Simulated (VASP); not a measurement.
Input of a VASP 6.6.1 run:

File INCAR:

```
SYSTEM = ScS
ALGO = Normal ; EDIFF = 1E-8
ENCUT = 520 ; GGA = PE
ISIF = 2 ; ISMEAR = -1
LASPH = .True. ; LCHARG = .False.
LEFG = .True. ; LREAL = .False.
LWAVE = .False. ; NBANDS = 16
NELM = 80 ; PREC = Accurate
SIGMA = 0.01
```

The input KPOINTS:

```
k-points
0
Gamma
  9 9 9
  0 0 0
```

Contents of POSCAR:

```
ScS
1.0
    0.0000000000      2.5830000000      2.5830000000
    2.5830000000      0.0000000000      2.5830000000
    2.5830000000      2.5830000000      0.0000000000
Sc S
1 1
Direct
    0.5000000000      0.5000000000      0.5000000000
    0.0000000000      0.0000000000      0.0000000000
```

Potentials or basis: VASP PAW PBE potentials, release 64 (Sc_sv, S).

Run with:

```console
$ cat potpaw_PBE.64/Sc_sv/POTCAR potpaw_PBE.64/S/POTCAR > POTCAR
$ mpirun -np 1 vasp_std > vasp.out
```

(1) What does it give for the pressure?

(2) Predict the band gap on the k mesh.

Results:

(1) 3.4 GPa.

(2) none (metal or under the smearing width).

The VASP run behind this (2 atoms in its input) needed 18 s (wall time) on one MPI rank of Intel Xeon Platinum 8559C (Emerald Rapids). The host was shared, so the time is rough.
